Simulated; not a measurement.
## Symmetry broken, then relaxed in TaRu

All numbers below come from an electronic-structure code, DFT r2SCAN, scalar-relativistic, plane waves, PAW. The runs took a 500 eV cutoff, a Γ-centred 10×8×8 mesh and Gaussian smearing (0.15 eV). Spin–orbit coupling is left out, which can shift energies with elements as heavy as these. No spin polarisation. Energies are free energies at this smearing, counted from the undisturbed cell; pressure is positive in compression.

Reference structure (relaxed at this level; it needn't be the usual structure):

```xyz
4
Lattice="0.0000 0.0000 -3.3936 3.0434 3.0434 0.0000 3.0434 -3.0434 0.0000" Properties=species:S:1:pos:R:3 pbc="T T T"
Ta    1.5217    1.5217   -1.6968
Ta    1.5217   -1.5217   -1.6968
Ru    0.0000    0.0000    0.0000
Ru    3.0434    0.0000    0.0000
```

The atoms are displaced (Å, in the unstrained cell):

```
atom ux uy uz
 Ta1  -0.261  -0.427  -0.106
 Ta2   0.261   0.427   0.106
 Ru3  -0.489   0.104   0.335
 Ru4   0.489  -0.104  -0.335
```

Cell and atoms are then relaxed.

**Question.** Does the relaxation return to the undisturbed structure?

**Answer.** No. It ends 23.8 meV/atom below it. The disturbance itself cost 1433.7 meV/atom. The final space group reads Cmmm (tolerance 0.05 Å) and the volume changes by 0.06 %.

Final structure:

```xyz
4
Lattice="0.0001 0.0002 -3.0315 3.3912 3.0590 -0.0002 3.3915 -3.0594 0.0001" Properties=species:S:1:pos:R:3 pbc="T T T"
Ta    1.6957    1.4457   -1.5158
Ta    1.6957   -1.4457   -1.5158
Ru    6.6393   -0.0001   -3.0315
Ru    3.5349   -0.0003   -0.0002
```

The relaxation, step by step (energy from the first step; small jumps at an unchanged geometry come where the plane waves are selected anew for the new cell):

```
step  ΔE (meV/atom) largest force component (eV/Å) pressure (GPa)
   1            0.0                           5.059           37.73
   2         -804.7                           2.359            1.03
   3        -1141.1                           1.781            0.29
   4        -1359.0                           0.900            4.53
   5        -1441.9                           0.266           -0.61
   6        -1423.8                           0.648           -0.81
   7        -1455.1                           0.135            0.25
   8        -1455.9                           0.129           -1.09
   9        -1457.1                           0.012            0.09
  10        -1457.1                           0.003            0.01
  11        -1457.5                           0.003            0.01
```

Cost: 3 runs of about 7.3 core-minutes in all, on AMD EPYC 9R45 (Zen 5) (shared hosts).